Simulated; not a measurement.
# AlP (F-43m): a series of runs

One crystal, AlP, is run at these levels: PBE, LDA; tasks: single point.

Program: an electronic-structure code. These are calculated values, not measurements. Logs are shortened: lines on timing, memory, paths and dates and some standing lists are left out, and cuts for length are marked.

**What was measured.**

From a printed reference work, data compilation, for a bulk crystal of AlP at 4.2 K: band gap 2.505 eV (indirect).

How close the calculation comes is told below.

### 1 The crystal as given

It takes space group F-43m (No. 216, cubic). The conventional cell has a = 5.451 Å, b = 5.451 Å, c = 5.451 Å, α = 90.00°, β = 90.00°, γ = 90.00°. P (site symmetry -43m) is surrounded by 4 Al at 2.36 Å. Al (site symmetry -43m) is surrounded by 4 P at 2.36 Å.

### 2 Single point, PBE (another cell of the same crystal, with 2 atoms)

input.yaml reads:

```yaml
crystal:
  lattice:
    - [3.85443906, 0.0, 0.0]
    - [1.92721953, 3.3380421433, 0.0]
    - [1.92721953, 1.1126807144, 3.1471363139]
  atoms:
    - { symbol: P, position: [0.75, 0.75, 0.75] }
    - { symbol: Al, position: [0.0, 0.0, 0.0] }
hamiltonian:
  xc: pbe
  pseudopotentials: { kind: paw }
kpoints:
  mp_grid: { grid: [8, 8, 8] }
scf:
  occupations: { method: gaussian, width: 0.02 }
output:
  forces: true
  stress: true
  eigenvalues: true
```

Potentials or basis: built-in PAW.

Command:

```sh
dft run input.yaml --threads 2 --pin off --max-ram 5632MiB --backend cpu --events-out ev --progress --plain --runs-dir out
```

What it wrote:

```text
Warning: RAYON_NUM_THREADS=2 ignored (pool sized by the plan → 2); use --threads N
Engine: dft, x86_64-unknown-linux-gnu
Pseudopotentials: kind: paw
Pseudopotential: P, paw, valence charge 5, recommended cutoff 420 eV (normal), P.paw
Pseudopotential: Al, paw, valence charge 3, recommended cutoff 420 eV (normal), Al.paw
Functional definition: PBE
  parameter kappa = 0.804
  parameter beta = 0.06672455060314922
  exchange = pbe_x(kappa = kappa, mu = beta*pi^2/3)
  correlation = pbe_c(beta = beta)
Crystal: 2 atoms, lattice volume = 40.492 Å³
Basis set: ecut = 420 eV, 749 PW (Γ), exchange–correlation on 54×54×54 points (8 copies of the dense FFT grid, shifted against one another)
Bands: 8, of which v1, the nominal top of the filled ones, is band 4 counted from 1 (3 counted from 0)
Symmetry: 24 space group operations
Space group: F-43m (ITA 216), of the structure as read, at distance tolerance 3.4e-5 Å
k-points: 29 of 512 (time reversal used)
Non-local potential: P, projectors of the file, l = 0: 2, l = 1: 2, l = 2: 2
Non-local potential: Al, projectors of the file, l = 0: 2, l = 1: 2, l = 2: 1
PAW form: soft (Blöchl's): semilocal exchange-correlation on the pseudo side does not see the compensation charge
PAW one-centre angular grid: P, 110 points (default); XC on 64 Gauss nodes
PAW one-centre angular grid: Al, 110 points (default); XC on 64 Gauss nodes
Initial density: superposition of atomic densities (neutral atoms: chi_scale 0, normalization atom), corrected by the library's trained network
Initial wavefunctions: pseudopotential atomic-orbital guess
Functional: x = pbe(κ = 0.804, μ = 0.2195149727645171), c = pbe(β = 0.06672455060314922)
SCF iter   1: F=—  HF=-1294.432745 eV  |F-HF|=—  |Δ(HF+E_count)|=         —  Δρ=1.22e-3  dr2=9.76e-4  ethr=1.77e-3  ⟨swp⟩=6.4  Hψ=2248  notcnv=0
preconditioner: auto → none  [insulator: Δε(μ)=1.557 eV  Ē_g=9.995 eV  σ=0.020 eV  W_gap=1.00  n_scr=8 (ndim 8)  ℏωp=16.5 eV  f_vac=0.000  D(μ)=0.00/eV (n_scr^D=0)  ε∞_Penn≈3.7]
SCF iter   2: F=—  HF=-1294.432584 eV  |F-HF|=—  |Δ(HF+E_count)|=   1.61e-4  Δρ=3.68e-4  dr2=4.13e-5  ethr=1.22e-5  ⟨swp⟩=2.1  Hψ=657  notcnv=0
SCF iter   3: F=—  HF=-1294.432645 eV  |F-HF|=—  |Δ(HF+E_count)|=   6.08e-5  Δρ=1.51e-4  dr2=5.79e-6  ethr=5.16e-7  ⟨swp⟩=2.4  Hψ=347  notcnv=0
SCF iter   4: F=—  HF=-1294.432655 eV  |F-HF|=—  |Δ(HF+E_count)|=   9.98e-6  Δρ=1.40e-5  dr2=1.26e-7  ethr=7.23e-8  ⟨swp⟩=2.5  Hψ=346  notcnv=0
iter 5 did not close the SCF: its close was put off for the readings that it lacked (scf_convergence_deferred on its scf_iter line)
SCF iter   5: F=-1294.432655 eV  HF=-1294.432655 eV  |F-HF|=1.01e-8  |Δ(HF+E_count)|=   2.88e-8  Δρ=4.98e-6  dr2=1.53e-8  ethr=1.57e-9  ⟨swp⟩=2.2  Hψ=358  notcnv=0
SCF iter   6: F=-1294.432655 eV  HF=-1294.432655 eV  |F-HF|=1.03e-9  |Δ(HF+E_count)|=   3.78e-9  Δρ=1.65e-6  dr2=1.61e-9  ethr=1.92e-10  ⟨swp⟩=3.7  Hψ=1315  notcnv=0
SCF 1 converged in 6 iterations: F = -1294.432655 eV  dr2 = 1.61e-9
SCF converged after 6 iterations
Free energy (F): -1294.432655 eV
Harris-Foulkes:  -1294.432655 eV  (|F-HF|=1.03e-9)
Internal energy: -1294.432655 eV  (E = F + TS)
E sigma→0 (E₀):  -1294.432655 eV
Fermi energy:    5.878446 eV
--- Per-component energies (eV) ---
  E_band       = 5.127020
  E_kinetic    = 94.104430
  E_local      = -81.848484  (includes V_loc(G=0)·N_el)
  E_nonlocal   = 44.715033
  E_hartree    = 24.890880
  E_xc         = -101.670206
  E_vxc        = -90.229221  (∫ρ·V_xc dr)
  E_paw        = -1036.950394  (= ΣΔE_a)
  E_vpaw       = -11.396282  (= ΣTr[D̂ρ^β])
  E_aug_tail   = 0.000001  (compensation charges beyond the density's cutoff)
  E_ewald      = -237.673915
  E_smearing   = -0.000000  (= −TS)
  E_closure    = -0.000000  (closes the sum)
  Σ components = -1294.432655   (vs F -1294.432655, Δ=0.00e0)
--- Forces (eV/Å), atoms counted from 1 ---
  atom   1  P     -0.00000000    -0.00000000     0.00000000
  atom   2  Al     0.00000000     0.00000000     0.00000000
  max |Σ_I F_I| component: 4.63e-17 eV/Å
--- Stress (GPa, compression-positive) ---
        2.742346      -0.000000      -0.000000
       -0.000000       2.742346       0.000000
       -0.000000       0.000000       2.742346
  P = ⅓ Tr σ = 2.7423 GPa (27.423 kbar)
--- Band table (eV; the first three rows and the last of 29) ---
  k-point 0: bands = ["-6.4356", "5.0926", "5.0926", "5.0926", "8.4427", "9.6631", "9.6631", "9.6631"]
  k-point 1: bands = ["-6.2623", "3.8699", "4.9442", "4.9442", "8.8386", "9.9465", "9.9465", "10.2070"]
  k-point 2: bands = ["-5.7746", "1.9138", "4.6496", "4.6496", "8.4444", "10.2485", "10.2485", "12.0605"]
  k-point 28: bands = ["-4.0281", "0.1666", "1.9069", "2.2687", "9.4127", "11.0563", "11.2315", "11.4896"]
```

Wall time 3.2 s (2 threads of Intel Xeon at 2.50GHz (Skylake/Cascade Lake), shared host); peak memory 0.3 GiB.

What came out:

```
Free energy            : -1294.4327 eV
Pressure               : 2.7 GPa
Band gap on the k mesh : 1.57 eV, indirect (least direct gap 3.35 eV)
```

Levels at points of the mesh, in eV from the valence-band top:
| k point | band 1 | band 2 | band 3 | band 4 | band 5 | band 6 | band 7 | band 8 |
| --- | --- | --- | --- | --- | --- | --- | --- | --- |
| (0.00, 0.00, 0.00) | -11.53 | 0.00 | 0.00 | 0.00 | 3.35 | 4.57 | 4.57 | 4.57 |
| (0.00, 0.00, -0.50) | -9.84 | -5.54 | -0.76 | -0.76 | 2.84 | 4.82 | 4.82 | 8.29 |
| (0.00, -0.50, -0.50) | -9.17 | -5.32 | -2.11 | -2.11 | 1.57 | 2.47 | 11.11 | 11.11 |

### 3 Single point, LDA

input.yaml reads:

```yaml
crystal:
  lattice:
    - [0.0, 2.7255, 2.7255]
    - [2.7255, 0.0, 2.7255]
    - [2.7255, 2.7255, 0.0]
  atoms:
    - { symbol: P, position: [0.75, 0.75, 0.75] }
    - { symbol: Al, position: [0.0, 0.0, 0.0] }
hamiltonian:
  xc: lda
  pseudopotentials: { kind: paw }
kpoints:
  mp_grid: { grid: [8, 8, 8] }
scf:
  occupations: { method: gaussian, width: 0.02 }
output:
  forces: true
  stress: true
  eigenvalues: true
  write_density: true
  write_potential: true
  elf: true
  volumetric_format: npy
```

Potentials or basis: built-in PAW.

Command:

```sh
dft run input.yaml --threads 2 --pin off --max-ram 5632MiB --backend cpu --events-out ev --progress --plain --runs-dir out
```

What it wrote:

```text
Warning: RAYON_NUM_THREADS=2 ignored (pool sized by the plan → 2); use --threads N
[... 4 set-up lines as earlier in the session ...]
Functional definition: SPW92
  exchange = slater_x
  correlation = pw_c
Crystal: 2 atoms, lattice volume = 40.492 Å³
Basis set: ecut = 420 eV, 749 PW (Γ)
Bands: 8, of which v1, the nominal top of the filled ones, is band 4 counted from 1 (3 counted from 0)
[... 2 set-up lines as earlier in the session ...]
k-points: 29 of 512 (time reversal used)
[... 3 set-up lines as earlier in the session ...]
PAW frozen core: P, regenerated for the run's functional, and the local potential with it (the file was generated under x = pbe(κ = 0.804, μ = 0.2195149727645171), c = pbe(β = 0.06672455060314922))
PAW frozen core: Al, regenerated for the run's functional, and the local potential with it (the file was generated under x = pbe(κ = 0.804, μ = 0.2195149727645171), c = pbe(β = 0.06672455060314922))
[... 4 set-up lines as earlier in the session ...]
Functional: x = slater, c = lda
SCF iter   1: F=—  HF=-1240.042723 eV  |F-HF|=—  |Δ(HF+E_count)|=         —  Δρ=4.31e-3  dr2=7.58e-3  ethr=1.77e-3  ⟨swp⟩=6.5  Hψ=2265  notcnv=0
preconditioner: auto → none  [insulator: Δε(μ)=1.400 eV  Ē_g=9.889 eV  σ=0.020 eV  W_gap=1.00  n_scr=8 (ndim 8)  ℏωp=16.5 eV  f_vac=0.000  D(μ)=0.00/eV (n_scr^D=0)  ε∞_Penn≈3.8]
SCF iter   2: F=—  HF=-1240.040559 eV  |F-HF|=—  |Δ(HF+E_count)|=   2.16e-3  Δρ=1.93e-3  dr2=9.16e-4  ethr=9.48e-5  ⟨swp⟩=2.5  Hψ=640  notcnv=0
SCF iter   3: F=—  HF=-1240.040377 eV  |F-HF|=—  |Δ(HF+E_count)|=   1.83e-4  Δρ=4.93e-4  dr2=8.43e-5  ethr=1.15e-5  ⟨swp⟩=1.9  Hψ=296  notcnv=0
SCF iter   4: F=—  HF=-1240.040365 eV  |F-HF|=—  |Δ(HF+E_count)|=   1.17e-5  Δρ=3.35e-5  dr2=3.69e-7  ethr=1.05e-6  ⟨swp⟩=2.0  Hψ=319  notcnv=0
iter 5 did not close the SCF: its close was put off for the readings that it lacked (scf_convergence_deferred on its scf_iter line)
SCF iter   5: F=-1240.040365 eV  HF=-1240.040365 eV  |F-HF|=7.88e-9  |Δ(HF+E_count)|=   7.86e-8  Δρ=7.00e-6  dr2=1.64e-8  ethr=4.61e-9  ⟨swp⟩=2.2  Hψ=370  notcnv=0
SCF iter   6: F=-1240.040365 eV  HF=-1240.040365 eV  |F-HF|=6.91e-11  |Δ(HF+E_count)|=   4.85e-9  Δρ=5.40e-7  dr2=1.89e-10  ethr=2.04e-10  ⟨swp⟩=6.7  Hψ=1651  notcnv=0
SCF 1 converged in 6 iterations: F = -1240.040365 eV  dr2 = 1.89e-10
SCF converged after 6 iterations
Free energy (F): -1240.040365 eV
Harris-Foulkes:  -1240.040365 eV  (|F-HF|=6.91e-11)
Internal energy: -1240.040365 eV  (E = F + TS)
E sigma→0 (E₀):  -1240.040365 eV
Fermi energy:    5.632187 eV
--- Per-component energies (eV) ---
  E_band       = 3.529599
  E_kinetic    = 94.216935
  E_local      = -83.752343  (includes V_loc(G=0)·N_el)
  E_nonlocal   = 46.651118
  E_hartree    = 24.694109
  E_xc         = -100.786916
  E_vxc        = -90.507211  (∫ρ·V_xc dr)
  E_paw        = -983.562421  (= ΣΔE_a)
  E_vpaw       = -12.467198  (= ΣTr[D̂ρ^β])
  E_aug_tail   = -0.000001  (compensation charges beyond the density's cutoff)
  E_ewald      = -237.673915
  E_core_change = 0.173068  (= ΣΔE_core)
  E_smearing   = -0.000000  (= −TS)
  E_closure    = 0.000000  (closes the sum)
  Σ components = -1240.040365   (vs F -1240.040365, Δ=0.00e0)
--- Forces (eV/Å), atoms counted from 1 ---
  atom   1  P      0.00000000    -0.00000000     0.00000000
  atom   2  Al    -0.00000000     0.00000000    -0.00000000
  max |Σ_I F_I| component: 2.54e-17 eV/Å
--- Stress (GPa, compression-positive) ---
       -0.830754      -0.000000      -0.000000
        0.000000      -0.830754       0.000000
       -0.000000       0.000000      -0.830754
  P = ⅓ Tr σ = -0.8308 GPa (-8.308 kbar)
--- Band table (eV; the first three rows and the last of 29) ---
  k-point 0: bands = ["-6.6233", "4.9135", "4.9135", "4.9135", "8.0616", "9.3956", "9.3956", "9.3956"]
  k-point 1: bands = ["-6.4492", "3.6645", "4.7633", "4.7633", "8.4977", "9.6796", "9.6796", "9.9022"]
  k-point 2: bands = ["-5.9585", "1.6955", "4.4666", "4.4666", "8.1132", "9.9826", "9.9826", "11.7205"]
  k-point 28: bands = ["-4.1923", "-0.0563", "1.6863", "2.0492", "9.1313", "10.7762", "10.9241", "11.1825"]
```

Run time: 2.8 s. Hardware: 2 threads of Intel Xeon at 2.50GHz (Skylake/Cascade Lake), shared host; peak memory 0.31 GiB.

What came out:

```
Free energy            : -1240.0404 eV
Pressure               : -0.8 GPa
Band gap on the k mesh : 1.44 eV, indirect (least direct gap 3.15 eV)
```

Caveat: the PAW data sets come from PBE, with cores solved anew for the run's functional, which leaves a small shift of forces and pressure.

### 4 How close it comes

Step 3. Measured gap of AlP: 2.505 eV (indirect; 4.2 K; a printed reference work, data compilation). This calculation gives 1.44 eV (-1.07 eV). The value is that of LDA on a finite k mesh, which can miss the band edges, without temperature or zero-point motion. Semilocal functionals fall short of measured gaps as a rule.
